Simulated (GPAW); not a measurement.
The system is TaS2.

```
Ta S
1.0
     3.35000    0.00000    0.00000
    -1.67500    2.90119    0.00000
     0.00000    0.00000    5.86000
Ta S
1 2
Cartesian
  0.0000 0.0000 0.0000
  1.6750 0.9671 4.3950
  0.0000 1.9341 1.4650
```

* Program: GPAW 26.7.0
* Task: relaxation of cell and atoms
* Functional: PBE
* Dispersion: D3
* Potentials or basis: GPAW PAW data sets (gpaw-data 1.2.1)
* Cutoff: 600 eV
* Basis: pw
* k mesh: 7 × 7 × 4
* Occupations: fermi-dirac, width 0.05 eV
* Spin: no spin polarisation

At the start: pressure 7.4 GPa; volume 18.98 Å³/atom.

**Question.** How do energy, volume and symmetry change on relaxing?

**Answer.** Over 13 steps the energy falls by 33.7 meV/atom and the volume is 19.07 Å³/atom (+0.5 %); space group P-3m1 (No. 164, to 0.05 Å).

Step by step:
| step | energy change (eV) | largest force (eV/Å) | pressure (GPa) | volume (Å³) |
| --- | --- | --- | --- | --- |
| 1 | 0.0000 | 1.2856 | 7.42 | 56.95 |
| 2 | -0.0643 | 0.7480 | 3.78 | 57.67 |
| 3 | -0.0963 | 0.0948 | -0.44 | 58.53 |
| 4 | -0.0970 | 0.0563 | -0.62 | 58.52 |
| 5 | -0.0988 | 0.0193 | -0.80 | 58.32 |
| 6 | -0.0999 | 0.0386 | -0.60 | 58.03 |
| 7 | -0.1005 | 0.0123 | -0.22 | 57.77 |
| 8 | -0.1005 | 0.0103 | -0.04 | 57.70 |
| 9 | -0.1005 | 0.0227 | 0.04 | 57.67 |
| 10 | -0.1006 | 0.0410 | 0.15 | 57.59 |
| 11 | -0.1007 | 0.0531 | 0.25 | 57.45 |
| 12 | -0.1009 | 0.0440 | 0.24 | 57.29 |
| 13 | -0.1010 | 0.0184 | 0.11 | 57.21 |

Final structure:
```
CELL_PARAMETERS angstrom
3.35450 0.00000 0.00000
-1.67725 2.90508 0.00000
0.00000 0.00000 5.87102
ATOMIC_POSITIONS crystal
Ta 0.00000 0.00000 0.00000
S 0.66667 0.33333 0.73774
S 0.33333 0.66667 0.26226
```

Caveat: the real-space grid changes only in steps as the cell moves.

Timing: the PBE+D3 cell relaxation behind this (3 atoms in its input) took 3.6 min (wall time) on one thread of Arm Neoverse V2. The host was shared with other jobs.
